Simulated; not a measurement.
BaAlSi:

```
Ba Si Al
1.0
     4.30761    0.00000    0.00000
    -2.15381    3.73050    0.00000
     0.00000    0.00000    5.22585
Ba Si Al
1 1 1
Direct
  0.00000 0.00000 0.00000
  0.33333 0.66667 0.50000
  0.66667 0.33333 0.50000
```

The cell comes from a database or a generator and needn't be the stable form of this composition.

| Quantity | Value |
| --- | --- |
| Program | unnamed code |
| Task | single point |
| Functional | PBE |
| Potentials or basis | built-in PAW |
| Cutoff | 420 eV (not typed: the program's choice for these potentials) |
| k mesh | 7 × 7 × 5 |
| Occupations | fermi-dirac, width 0.05 eV |
| Spin | no spin polarisation |

On this cell: pressure -0.1 GPa; largest force under 0.003 eV/Å; band gap on the k mesh none (metal or under the smearing width).

The same run follows on a disturbed copy (atoms moved at random, drawn with an rms of 0.05 Å):

```xyz
3
Lattice="4.3076 0.0000 0.0000 -2.1538 3.7305 0.0000 0.0000 0.0000 5.2259" Properties=species:S:1:pos:R:3 pbc="T T T"
Ba    0.0352   -0.0311    0.0454
Si   -0.0171    2.4634    2.6372
Al    2.1493    1.2645    2.5863
```

Problem. What changes?

Solution. The energy (extrapolated to zero smearing) moves by +5.7 meV/atom; pressure -0.1 GPa; largest force 0.430 eV/Å; band gap on the k mesh none (metal or under the smearing width).

Forces in eV/Å, atoms in the order of the input:
```
Ba  -0.103  0.078 -0.158
Si   0.165  0.332  0.045
Al  -0.062 -0.410  0.113
```

Stress tensor (GPa, compression positive):
```
 0.57  0.26  0.06
 0.26 -0.18 -0.01
 0.06 -0.01 -0.57
```

Cost: of two timed runs behind this (PBE single point; inputs of 3 atoms), the shorter took 1.8 s of wall time and the longer 7.6 s, on 2 threads of Arm Neoverse V1. Launch command: `dft run input.yaml --threads 2 --pin off --max-ram 5120MiB --backend cpu --events-out ev --progress --plain --runs-dir out`. The hosts were shared with other jobs. The program was a development build.
